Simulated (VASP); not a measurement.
**ZrH2: relaxation of the atoms with HSE06+D4**

The system is ZrH2.

```xyz
3
Lattice="-0.0063 2.3970 2.4076 2.4217 0.0368 2.3644 2.4747 2.4067 -0.0161" Properties=species:S:1:pos:R:3 pbc="T T T"
Zr    0.0000    0.0000    0.0000
H     1.2225    1.2101    1.1890
H     3.6675    3.6304    3.5669
```

The cell is a database's computed one.

The cell isn't the ideal one: cell strained at random at fixed volume.

| Item | Value |
| --- | --- |
| Program | VASP 6.6.1 |
| Task | relaxation of the atoms |
| Functional | HSE06 |
| Dispersion | D4 |
| Potentials or basis | VASP PAW PBE potentials, release 64 (Zr_sv, H) |
| Cutoff | 520 eV |
| k mesh | 5 × 5 × 5 |
| Occupations | fermi-dirac, width 0.1 eV |
| Spin | no spin polarisation |
| Grid for exact exchange (PRECFOCK) | Fast |
| Atoms held fixed (from 0) | [0] |
| Screening parameter | 0.2 1/A |
| Further INCAR settings | ALGO = Normal; EDIFF = 1e-06; IBRION = 2; EDIFFG = -0.02; NSW = 40 |

The energy gained by relaxing is 1.0 meV/atom. The ionic steps are 4 and the pressure after relaxing is -6.1 GPa. The band gap on the k mesh is none (metal or under the smearing width) and the dispersion energy per atom is -0.141 eV.

Stress tensor (GPa, compression positive):
```
-5.26  0.33 -0.18
 0.33 -6.39  0.89
-0.18  0.89 -6.55
```

The path:
```tsv
step	energy change (eV)	largest force (eV/Å)	pressure (GPa)
1	0.0000	0.1377	-5.96
2	-0.0015	0.0958	-6.00
3	-0.0029	0.0273	-6.08
4	-0.0030	0.0057	-6.07
```

Final structure:
```cif
data_structure
_symmetry_space_group_name_H-M 'P 1'
_symmetry_Int_Tables_number 1
_cell_length_a 3.3974
_cell_length_b 3.3848
_cell_length_c 3.4520
_cell_angle_alpha 58.854
_cell_angle_beta 60.840
_cell_angle_gamma 59.908
_cell_volume 27.97
loop_
_atom_site_label
_atom_site_type_symbol
_atom_site_fract_x
_atom_site_fract_y
_atom_site_fract_z
_atom_site_occupancy
Zr1 Zr 0.00000 0.00000 0.00000 1
H1 H 0.25269 0.24199 0.25372 1
H2 H 0.74731 0.75801 0.74628 1
```

Levels at points of the mesh, in eV from the Fermi level:
| k point | band 5 | band 6 | band 7 | band 8 | band 9 | band 10 |
| --- | --- | --- | --- | --- | --- | --- |
| (0.00, 0.00, 0.00) | -11.39 | -2.16 | -0.72 | -0.40 | 0.00 | 2.28 |

Wall time 28 min on 1 thread of AMD EPYC 9R45 96-Core Processor (Zen 5), with other jobs on the host, peak memory 0.25 GiB.

Caveat: the k mesh is coarse (spacing up to 0.46 Å⁻¹), so the values aren't converged, least of all with exact exchange; the PAW data sets were made with another functional, which shifts forces and pressure a little; pairwise dispersion overbinds metals, which lowers pressure and volume.
